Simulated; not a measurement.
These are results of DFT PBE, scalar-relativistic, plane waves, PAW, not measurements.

Settings: cutoff 420 eV, Γ-centred mesh 15×15×8 on the computed 2-atom cell, Gaussian smearing of 0.10 eV; no spin polarisation.

Structure with the computed forces (eV/Å) in the last three columns:

```xyz
2
Lattice="2.8943 0.0000 0.0000 -1.4472 2.5066 0.0000 0.0000 0.0000 5.2589" Properties=species:S:1:pos:R:3:forces:R:3 pbc="T T T" pressure_GPa=0.60
Mg    0.3750    0.0000    0.0000   -0.2680   -0.1300    0.0000
Ti    1.4472    0.8355    2.6295    0.2680    0.1300    0.0000
```

Stress tensor (GPa, compression positive):

```
-0.11  2.78  0.00
 2.78  0.83  0.00
 0.00  0.00  1.07
```

Timing: the PBE single point behind this (2 atoms in its input) needed 18 s of wall time on one thread (processor not recorded). The program was a development build.
